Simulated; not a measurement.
# MnGaFe2: trial inputs

The task: vary one input for MnGaFe2 at random, run each variation, and where one fails, undo its changes one group at a time.

Program: an electronic-structure code. Level of theory: DFT PBE, scalar-relativistic, plane waves, PAW for the reference; the trials change it, as their inputs show. These are calculated values, not measurements.

### 1 The structure to begin with

Symmetry: I4/mmm, No. 139, tetragonal system. The conventional cell has a = 3.681 Å, b = 3.681 Å, c = 6.957 Å, α = 90.00°, β = 90.00°, γ = 90.00°. Around Mn (site symmetry 4/mmm) lie 8 Fe at 2.53 Å and 4 Ga at 2.60 Å. Around Ga (site symmetry 4/mmm) lie 8 Fe at 2.53 Å and 4 Mn at 2.60 Å. Fe (site symmetry -4m2) has 4 Mn at 2.53 Å and 4 Ga at 2.53 Å and 4 Fe at 2.60 Å as nearest neighbours.

As a file:

```cif
data_structure
_symmetry_space_group_name_H-M 'I4/mmm'
_symmetry_Int_Tables_number 139
_cell_length_a 3.6807
_cell_length_b 3.6807
_cell_length_c 6.9568
_cell_angle_alpha 90.000
_cell_angle_beta 90.000
_cell_angle_gamma 90.000
_cell_volume 94.25
loop_
_atom_site_label
_atom_site_type_symbol
_atom_site_symmetry_multiplicity
_atom_site_Wyckoff_symbol
_atom_site_fract_x
_atom_site_fract_y
_atom_site_fract_z
_atom_site_occupancy
Mn1 Mn 2 b 0.50000 0.50000 0.00000 1
Ga1 Ga 2 a 0.00000 0.00000 0.00000 1
Fe1 Fe 4 d 0.00000 0.50000 0.25000 1
```

Source of the structure: the Materials Project (structure only). It is taken as it stands there.

### 2 The reference input

Contents of input.yaml:

```yaml
crystal:
  lattice:
    - [-1.840352, 1.840352, 3.478408]
    - [1.840352, -1.840352, 3.478408]
    - [1.840352, 1.840352, -3.478408]
  atoms:
    - { symbol: Mn, position: [0.5, 0.5, 0.0], spin: 4.0 }
    - { symbol: Ga, position: [0.0, 0.0, 0.0] }
    - { symbol: Fe, position: [0.75, 0.25, 0.5], spin: 4.0 }
    - { symbol: Fe, position: [0.25, 0.75, 0.5], spin: 4.0 }
basis:
  ecutwfc: 420
kpoints:
  mp_grid: { grid: [6, 6, 6] }
hamiltonian:
  xc: pbe
scf:
  occupations: { method: gaussian, width: 0.1 }
  lower_state_search: "off"
output:
  forces: true
  stress: true
  eigenvalues: true
  populations: true
magnetization:
  spin_polarized: true
```

It was run beforehand and gave: -4160.7328 eV/atom at zero smearing, pressure -1.63 GPa, largest force 0.000 eV/Å, no gap on the mesh, site moments Mn +1.33, Ga -0.05, Fe +1.48 (×2) μB, in 17 SCF cycles and 31 s.

The inputs are trials, many of them unsound on purpose. Their numbers show the effect of the settings and aren't properties of the material. Energies are extrapolated to zero smearing. Many trials also carry a cap on SCF cycles, which stays when other changes are undone.

### 3 Trial 1

Contents of input.yaml:

```yaml
crystal:
  lattice:
    - [-1.840352, 1.840352, 3.478408]
    - [1.840352, -1.840352, 3.478408]
    - [1.840352, 1.840352, -3.478408]
  atoms:
    - { symbol: Mn, position: [0.5, 0.5, 0.0], spin: 1.46 }
    - { symbol: Ga, position: [0.0, 0.0, 0.0] }
    - { symbol: Fe, position: [0.75, 0.25, 0.5], spin: 1.63 }
    - { symbol: Fe, position: [0.25, 0.75, 0.5], spin: 1.63 }
basis:
  ecutwfc: 420
kpoints:
  mp_grid: { grid: [2, 2, 2], shift: [0, 0, 0.5] }
hamiltonian:
  xc: pbe
scf:
  occupations: { method: tetrahedron }
  lower_state_search: "off"
  max_iter: 300
output:
  forces: true
  stress: true
  eigenvalues: true
  populations: true
magnetization:
  spin_polarized: true
```

Launch:

```console
$ dft run input.yaml --threads 1 --pin off --max-ram 1331MiB --backend cpu --events-out ev --progress --plain --runs-dir out
```

The log of the run:

```text
Warning: output.forces, output.stress, relax.cell or npt_langevin: where a Kohn–Sham band that disperses or a degenerate level is filled in part under the method tetrahedron, the forces or the stress that this run publishes need not agree with its energy (scf.occupations.method in the input reference, under Limitations); prefer a smearing scheme for the forces or the stress
Warning: crystal.symmetry: narrowed to the stabiliser of the k-point mesh — unitary ops 16 → 8; excluded 8 operations that carry a point of the 2×2×2 mesh (shift [0, 0, 0.5]) off the mesh (the run samples exactly the mesh kpoints.mp_grid names, as under crystal.symmetry.detect: false, and its converged state has the mesh's symmetry, not the crystal's; ε∞, the Born charges and the force constants of a linear response (`dielectric:` by the response, `phonons.method: dfpt`) are averaged over those of the crystal's operations that the state keeps within a tolerance, where `mesh_tensors`, `unaveraged_element` or `gamma_mean_max_change_ev_ang2` stands beside them; a row that `dielectric.field_direction` solves alone is averaged likewise, with nothing beside; a Γ-centred mesh of equal divisions is mapped onto itself by every operation and keeps the whole group, as does a half-shifted one under kpoints.further_shifts: images)
Warning: RAYON_NUM_THREADS=1 ignored (pool sized by the plan → 1); use --threads N
band count auto-derived: 44 (N_el = 60.0; filled up to band 30; 39 by the electrons, moments and atoms)
Engine: dft, x86_64-unknown-linux-gnu
Pseudopotentials: kind: paw
Pseudopotential: Mn, paw, valence charge 15, recommended cutoff 420 eV (normal), Mn.paw
Pseudopotential: Ga, paw, valence charge 13, recommended cutoff 420 eV (normal), Ga.paw
Pseudopotential: Fe, paw, valence charge 16, recommended cutoff 420 eV (normal), Fe.paw
Functional definition: PBE
  parameter kappa = 0.804
  parameter beta = 0.06672455060314922
  exchange = pbe_x(kappa = kappa, mu = beta*pi^2/3)
  correlation = pbe_c(beta = beta)
Crystal: 4 atoms, lattice volume = 47.124 Å³
Basis set: ecut = 420 eV, 903 PW (Γ), exchange–correlation on 60×60×60 points (8 copies of the dense FFT grid, shifted against one another)
Bands: 44, of which v1, the nominal top of the filled ones, is band 30 counted from 1 (29 counted from 0)
Symmetry: 8 space group operations
k-points: 3 of 8
Non-local potential: Mn, projectors of the file, l = 0: 3, l = 1: 2, l = 2: 3, l = 3: 1
Non-local potential: Ga, projectors of the file, l = 0: 2, l = 1: 2, l = 2: 3, l = 3: 1
Non-local potential: Fe, projectors of the file, l = 0: 3, l = 1: 2, l = 2: 3, l = 3: 1
PAW form: soft (Blöchl's): semilocal exchange-correlation on the pseudo side does not see the compensation charge
PAW one-centre angular grid: Mn, 590 points (default); XC on 64 Gauss nodes
PAW one-centre angular grid: Ga, 590 points (default); XC on 64 Gauss nodes
PAW one-centre angular grid: Fe, 590 points (default); XC on 64 Gauss nodes
Initial density: superposition of atomic densities (chi_scale 0.1, normalization cell)
Starting moments: Σ|m| = 4.72 μB on 3 of 4 sites
Initial wavefunctions: pseudopotential atomic-orbital guess
Functional: x = pbe(κ = 0.804, μ = 0.2195149727645171), c = pbe(β = 0.06672455060314922)
SCF iter   1: F=—  HF=-16643.287573 eV  |F-HF|=—  |Δ(HF+E_count)|=         —  Δρ=4.67e-2 (↑3.81e-2 ↓4.67e-2)  dr2=1.95e0  dr2_m=3.60e-1  M=3.925 μB ∫|m|=4.099 μB  β_m=0.30  ethr=3.10e-3  ⟨swp⟩=5.0  Hψ=922  notcnv=0
preconditioner: auto → Kerker (q_TF=auto, 2.840 Å⁻¹)  [metal: no gap  n_scr=14 (ndim 8)  ℏωp=32.5 eV  f_vac=0.000]
spin=Collinear: Kerker preconditioning applied to the charge; magnetization (m = ρ↑ − ρ↓) channel mixes plain (no charge-response kernel on spin).
SCF iter   2: F=—  HF=-16643.237433 eV  |F-HF|=—  |Δ(HF+E_count)|=   5.01e-2  Δρ=4.81e-2 (↑4.81e-2 ↓3.32e-2)  dr2=2.51e0  dr2_m=1.60e-1  M=4.000 μB ∫|m|=4.224 μB  β_m=0.30  ethr=3.10e-3  ⟨swp⟩=2.0  Hψ=353  notcnv=0  defer=40
preconditioner: auto → none  [insulator: Δε(μ)=0.027 eV  Ē_g=12.170 eV  n_scr=14 (ndim 8)  ℏωp=32.5 eV  f_vac=0.000  ε∞_Penn≈8.1]
SCF iter   3: F=—  HF=-16643.632215 eV  |F-HF|=—  |Δ(HF+E_count)|=   3.95e-1  Δρ=9.60e-2 (↑7.99e-2 ↓9.60e-2)  dr2=1.43e1  dr2_m=6.08e-1  M=3.019 μB ∫|m|=3.312 μB  β_m=0.30  ethr=3.10e-3  ⟨swp⟩=2.7  Hψ=342  notcnv=0  defer=39
SCF iter   4: F=—  HF=-16643.060080 eV  |F-HF|=—  |Δ(HF+E_count)|=   5.72e-1  Δρ=2.96e-2 (↑2.96e-2 ↓2.31e-2)  dr2=7.91e-1  dr2_m=1.03e-1  M=4.000 μB ∫|m|=4.212 μB  β_m=1.00  ethr=3.10e-3  ⟨swp⟩=2.0  Hψ=353  notcnv=0  defer=39
SCF iter   5: F=—  HF=-16643.069363 eV  |F-HF|=—  |Δ(HF+E_count)|=   9.28e-3  Δρ=8.20e-3 (↑8.20e-3 ↓5.52e-3)  dr2=3.11e-2  dr2_m=6.61e-3  M=3.993 μB ∫|m|=4.272 μB  β_m=0.30  ethr=1.32e-3  ⟨swp⟩=2.0  Hψ=299  notcnv=0  defer=39
SCF iter   6: F=—  HF=-16643.106639 eV  |F-HF|=—  |Δ(HF+E_count)|=   3.73e-2  Δρ=4.04e-3 (↑4.04e-3 ↓3.77e-3)  dr2=8.58e-4  dr2_m=5.83e-3  M=3.988 μB ∫|m|=4.283 μB  β_m=0.30  ethr=5.19e-5  ⟨swp⟩=2.7  Hψ=396  notcnv=0  defer=39
Mixer restart at iter 6: flushing history
spin-set hold released at iteration 6 (site moments contracting): the magnetisation degrees of freedom join the quasi-Newton model from the next iteration; the mixer history was flushed
SCF iter   7: F=—  HF=-16643.122749 eV  |F-HF|=—  |Δ(HF+E_count)|=   1.61e-2  Δρ=3.64e-3 (↑3.64e-3 ↓3.21e-3)  dr2=9.75e-4  dr2_m=4.27e-3  M=3.994 μB ∫|m|=4.288 μB  β_m=0.65  ethr=1.43e-6  ⟨swp⟩=2.8  Hψ=468  notcnv=0  defer=39
SCF iter   8: F=—  HF=-16643.155077 eV  |F-HF|=—  |Δ(HF+E_count)|=   3.23e-2  Δρ=8.51e-3 (↑5.61e-3 ↓8.51e-3)  dr2=9.75e-2  dr2_m=1.52e-3  M=3.990 μB ∫|m|=4.293 μB  β_m=0.46  ethr=1.43e-6  ⟨swp⟩=3.7  Hψ=525  notcnv=0  defer=39  recentre
SCF iter   9: F=—  HF=-16643.162815 eV  |F-HF|=—  |Δ(HF+E_count)|=   7.74e-3  Δρ=1.44e-2 (↑1.40e-2 ↓1.44e-2)  dr2=4.17e-1  dr2_m=8.77e-4  M=4.000 μB ∫|m|=4.310 μB  β_m=0.31  ethr=1.43e-6  ⟨swp⟩=3.7  Hψ=568  notcnv=0  defer=45
[... 2 lines left out ...]
SCF iter  12: F=—  HF=-16643.142024 eV  |F-HF|=—  |Δ(HF+E_count)|=   4.79e-4  Δρ=1.14e-3 (↑3.96e-4 ↓1.14e-3)  dr2=5.80e-4  dr2_m=7.76e-5  M=4.000 μB ∫|m|=4.311 μB  β_m=0.53  ethr=6.82e-7  ⟨swp⟩=3.0  Hψ=457  notcnv=0  defer=45
SCF iter  13: F=—  HF=-16643.141956 eV  |F-HF|=—  |Δ(HF+E_count)|=   6.76e-5  Δρ=6.01e-4 (↑1.17e-4 ↓6.01e-4)  dr2=7.30e-5  dr2_m=3.75e-5  M=4.000 μB ∫|m|=4.310 μB  β_m=0.61  ethr=6.82e-7  ⟨swp⟩=2.0  Hψ=366  notcnv=0  defer=45
SCF iter  14: F=—  HF=-16643.141966 eV  |F-HF|=—  |Δ(HF+E_count)|=   1.02e-5  Δρ=3.40e-4 (↑9.47e-5 ↓3.40e-4)  dr2=1.55e-5  dr2_m=1.59e-5  M=4.000 μB ∫|m|=4.309 μB  β_m=0.71  ethr=1.22e-7  ⟨swp⟩=2.0  Hψ=377  notcnv=0  defer=45
SCF iter  15: F=—  HF=-16643.141974 eV  |F-HF|=—  |Δ(HF+E_count)|=   7.49e-6  Δρ=7.27e-5 (↑7.27e-5 ↓7.03e-5)  dr2=8.14e-7  dr2_m=1.64e-6  M=4.000 μB ∫|m|=4.308 μB  β_m=0.71  ethr=2.58e-8  ⟨swp⟩=2.5  Hψ=409  notcnv=0  defer=45
SCF iter  16: F=—  HF=-16643.141975 eV  |F-HF|=—  |Δ(HF+E_count)|=   9.21e-7  Δρ=3.09e-5 (↑3.09e-5 ↓2.79e-5)  dr2=8.70e-8  dr2_m=2.98e-7  M=4.000 μB ∫|m|=4.308 μB  β_m=0.79  ethr=1.67e-10  ⟨swp⟩=6.3  Hψ=1331  notcnv=0
iter 17 did not close the SCF: its close was put off for a magnetic moment that had not settled (scf_convergence_deferred on its scf_iter line)
SCF iter  17: F=-16643.141975 eV  HF=-16643.141975 eV  |F-HF|=8.01e-9  |Δ(HF+E_count)|=   2.63e-7  Δρ=2.12e-5 (↑1.13e-5 ↓2.12e-5)  dr2=6.09e-8  dr2_m=7.99e-8  M=4.000 μB ∫|m|=4.308 μB  β_m=0.87  ethr=1.45e-10  ⟨swp⟩=4.0  Hψ=742  notcnv=0
SCF iter  18: F=—  HF=-16643.141975 eV  |F-HF|=—  |Δ(HF+E_count)|=   1.10e-7  Δρ=1.56e-5 (↑1.56e-5 ↓1.17e-5)  dr2=2.74e-7  dr2_m=1.09e-8  M=4.000 μB ∫|m|=4.308 μB  β_m=0.81  ethr=1.01e-10  ⟨swp⟩=3.0  Hψ=467  notcnv=0  defer=45
SCF iter  19: F=—  HF=-16643.141975 eV  |F-HF|=—  |Δ(HF+E_count)|=   3.20e-7  Δρ=5.97e-5 (↑4.80e-5 ↓5.97e-5)  dr2=6.17e-6  dr2_m=2.22e-8  M=4.000 μB ∫|m|=4.308 μB  β_m=0.47  ethr=1.01e-10  ⟨swp⟩=3.0  Hψ=466  notcnv=0  defer=45  recentre
SCF iter  20: F=-16643.141975 eV  HF=-16643.141975 eV  |F-HF|=1.46e-8  |Δ(HF+E_count)|=   3.32e-7  Δρ=4.48e-6 (↑3.23e-6 ↓4.48e-6)  dr2=1.72e-8  dr2_m=1.84e-9  M=4.000 μB ∫|m|=4.308 μB  ethr=1.01e-10  ⟨swp⟩=2.2  Hψ=907  notcnv=0
SCF 1 converged in 20 iterations: F = -16643.141975 eV  dr2 = 1.72e-8
this state was not tested for a lower state beside it, because cold or Methfessel-Paxton smearing, or corrected tetrahedra, fill the levels in a way that the test cannot read (fill_not_monotonic; see scf.lower_state_search)
SCF converged after 20 iterations
Magnetization: 4.0000 μB (32.0000 up, 28.0000 down)
Absolute magnetization: 4.3061 μB (∫|ρ↑−ρ↓|, with the PAW one-centre terms)
Spin contamination: 0.0791 ħ² per cell (⟨S²⟩ above its minimum at these occupations)
Per-site moments (μB) at R_I (Å): [(1.5719955756384643, 1.0445071845476999), (-0.047959158614301146, 1.0445071845476999), (1.2560567730094836, 1.0445071845476999), (1.2560567730094838, 1.0445071845476999)]
Free energy (F): -16643.141975 eV
Harris-Foulkes:  -16643.141975 eV  (|F-HF|=1.46e-8)
Internal energy: -16643.141975 eV  (E = F + TS)
E sigma→0 (E₀):  -16643.141975 eV
Fermi energy:    17.841892 eV
--- Per-component energies (eV) ---
  E_band       = -572.381348
  E_kinetic    = 1131.491113
  E_local      = -7372.819481  (includes V_loc(G=0)·N_el)
  E_nonlocal   = 1098.678461
  E_hartree    = 3193.062247
  E_xc         = -421.979050
  E_vxc        = -511.796530  (∫ρ·V_xc dr)
  E_paw        = -6018.866440  (= ΣΔE_a)
  E_vpaw       = -1304.066432  (= ΣTr[D̂ρ^β])
  E_aug_tail   = 0.001522  (compensation charges beyond the density's cutoff)
  E_ewald      = -8252.710348
  E_smearing   = -0.000000  (= −TS)
  E_closure    = 0.000000  (closes the sum)
  Σ components = -16643.141975   (vs F -16643.141975, Δ=0.00e0)
--- Forces (eV/Å), atoms counted from 1 ---
  atom   1  Mn     0.00000000     0.00000000     0.00000000
  atom   2  Ga    -0.00000000     0.00000000     0.00000000
  atom   3  Fe     0.00000000    -0.00000000     0.00000000
  atom   4  Fe    -0.00000000     0.00000000    -0.00000000
  max |Σ_I F_I| component: 8.67e-19 eV/Å
--- Stress (GPa, compression-positive) ---
       -5.809047      -2.630690       0.000000
       -2.630690      -5.809047      -0.000000
        0.000000      -0.000000       1.615970
  P = ⅓ Tr σ = -3.3340 GPa (-33.340 kbar)
--- Band table (eV; the first three rows and the last of 6) ---
  k-point 0 ↑: bands = ["-69.7373", "-69.7202", "-62.0366", "-35.9607", "-35.9438", "-35.8979", "-35.7359", "-35.6361", "-35.6250", "-30.8605", "-30.8118", "-30.7143", "3.2619", "3.2852", "3.2978", "3.3144", "3.3265", "8.6838", "13.0649", "14.1682", "14.2475", "14.8235", "14.9846", "15.0528", "15.5884", "15.7014", "15.9235", "16.5021", "16.5893", "16.9844", "17.1128", "17.1573", "18.1795", "20.0646", "20.4379", "21.1835", "22.6517", "23.5157", "23.6367", "26.9385", "29.4505", "30.1346", "31.7197", "32.9515"]
  k-point 1 ↑: bands = ["-69.7372", "-69.7202", "-62.0366", "-36.0334", "-35.8715", "-35.8254", "-35.8085", "-35.6390", "-35.6211", "-30.8584", "-30.8131", "-30.7160", "3.2720", "3.2831", "3.2887", "3.3147", "3.3211", "9.3110", "12.8520", "13.7695", "14.0663", "14.5076", "14.9768", "15.1841", "15.5580", "15.6927", "16.1129", "16.4399", "16.6338", "16.9023", "17.1174", "17.5715", "18.1939", "18.9603", "19.5442", "19.6829", "23.1329", "25.3136", "25.3969", "28.8759", "29.2791", "30.1289", "31.2973", "32.9510"]
  k-point 2 ↑: bands = ["-69.7370", "-69.7204", "-62.0367", "-35.9615", "-35.9450", "-35.8976", "-35.7352", "-35.6418", "-35.6175", "-30.8568", "-30.8139", "-30.7176", "3.2750", "3.2803", "3.2842", "3.3125", "3.3204", "10.2281", "12.4371", "13.4614", "13.7068", "14.6234", "14.9513", "15.1544", "15.3451", "15.8305", "16.4853", "16.4945", "16.5135", "16.7128", "17.1779", "17.8419", "17.9323", "18.1589", "18.1632", "19.0541", "25.6413", "26.9199", "28.2506", "28.9662", "29.0187", "29.4913", "30.0183", "30.0884"]
  k-point 2 ↓: bands = ["-68.2794", "-68.2619", "-60.2589", "-34.5065", "-34.4848", "-34.4673", "-34.3322", "-34.2494", "-34.2228", "-29.0958", "-29.0455", "-29.0374", "3.2656", "3.2769", "3.2807", "3.2969", "3.3156", "10.3529", "12.6142", "13.8940", "14.3130", "15.6053", "15.8545", "15.9772", "16.0659", "16.6179", "17.6836", "17.7721", "17.8499", "18.2258", "19.0642", "19.2429", "19.3057", "19.4033", "19.5822", "19.9503", "26.1209", "27.2123", "28.7904", "29.2519", "29.3326", "29.7710", "30.3617", "30.3715"]
--- Löwdin populations: 4 sites ---
  site symbol       q [e]    m [muB]
     0     Mn     14.4963     1.6442
     1     Ga     13.8826    -0.1693
     2     Fe     15.6192     1.2823
     3     Fe     15.6192     1.2823
  spilling = 0.006378 (of n_electrons = 60.000000)
```

It took 6.4 s on 1 thread of an x86-64 CPU, shared host; peak memory 0.34 GiB.

It warns that the state wasn't tested for a lower one; that the mesh lowers the symmetry; that forces and stress under tetrahedra may miss the energy's slope.

### 4 Trial 2

Contents of input.yaml:

```yaml
crystal:
  lattice:
    - [-1.8464661712, 1.8464661712, 3.4899642577]
    - [1.8464661712, -1.8464661712, 3.4899642577]
    - [1.8464661712, 1.8464661712, -3.4899642577]
  atoms:
    - { symbol: Mn, position: [0.5, 0.5, 0.0], spin: 1.46 }
    - { symbol: Ga, position: [0.0, 0.0, 0.0] }
    - { symbol: Fe, position: [0.75, 0.25, 0.5], spin: 1.63 }
    - { symbol: Fe, position: [0.25, 0.75, 0.5], spin: 1.63 }
total_charge: 0.1
basis:
  ecutwfc: 420
kpoints:
  mp_grid: { grid: [2, 2, 2] }
hamiltonian:
  xc: rpbe
  dispersion: rvv10
scf:
  occupations: { method: gaussian, width: 0.1 }
  lower_state_search: "off"
  max_iter: 74
output:
  forces: true
  stress: true
  eigenvalues: true
  populations: true
magnetization:
  spin_polarized: true
```

Launch:

```console
$ dft run input.yaml --threads 1 --pin off --max-ram 1331MiB --backend cpu --events-out ev --progress --plain --runs-dir out
```

The log of the run:

```text
Error: inconsistent input (hamiltonian.dispersion, hamiltonian.xc): `dispersion: rvv10` has no canonical (b, C) pairing for the chosen semilocal exchange/correlation — only rPW86-x + PBE96-c (the original rVV10) and r²SCAN are tabulated
```

Run time: 0.03 s. Hardware: 1 thread, shared host; peak memory 0.05 GiB.

The program refuses the input.

[end of part 1 of 3]
